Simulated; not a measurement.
The system is VSe2.

```
Se V
1.0
     3.35500    0.00000    0.00000
    -1.67750    2.90552    0.00000
     0.00000    0.00000    6.13400
Se V
2 1
Cartesian
  1.6775 0.9685 4.6005
  0.0000 1.9370 1.5335
  0.0000 0.0000 0.0000
```

Base run:

```yaml
Program: an electronic-structure code
Functional: PBEsol
Potentials_or_basis: built-in PAW
Cutoff: 420 eV
Density_cutoff: 1680 eV
k_mesh: 9 × 9 × 5
Occupations: fermi-dirac, width 0.05 eV
Spin: collinear spin, ferromagnetic start
Starting_moments: "[0.0, 0.0, 2.0] μB"
```

Its results: band gap on the k mesh none (metal or under the smearing width); pressure -1.6 GPa; net moment 0.61 μB per cell; site moments Se -0.03; V +0.58 μB; largest force 0.134 eV/Å.

The run is repeated on the same cell with these changes: functional from PBEsol to BLYP. What comes out?

Band gap on the k mesh none (metal or under the smearing width); pressure 8.4 GPa; net moment 0.67 μB per cell; site moments Se -0.03; V +0.64 μB; largest force 0.537 eV/Å.

BLYP binds less tightly than PBEsol, so the same cell stands under more pressure.

Caveats: this functional lacks dispersion, which binds the layers, so the pressure and a relaxed spacing across them are unreliable; the PAW data sets come from PBE, with cores solved anew for the run's functional, which leaves a small shift of forces and pressure; the potentials were made for another functional, which shifts forces and pressure (some runs).

Not every run made on this cell is shown here.

Wall times with 3 atoms in the input: PBEsol band structure, 7.4 s on 2 threads of AMD EPYC 9R14 (Zen 4); BLYP band structure, 10 s on 2 threads of Intel Xeon Platinum 8488C (Sapphire Rapids). Launch command: `dft run input.yaml --threads 2 --pin off --max-ram 5632MiB --backend cpu --events-out ev --progress --plain --runs-dir out`. The times give a sense of scale, and aren't a controlled comparison. The hosts were shared with other jobs. The program was a development build.
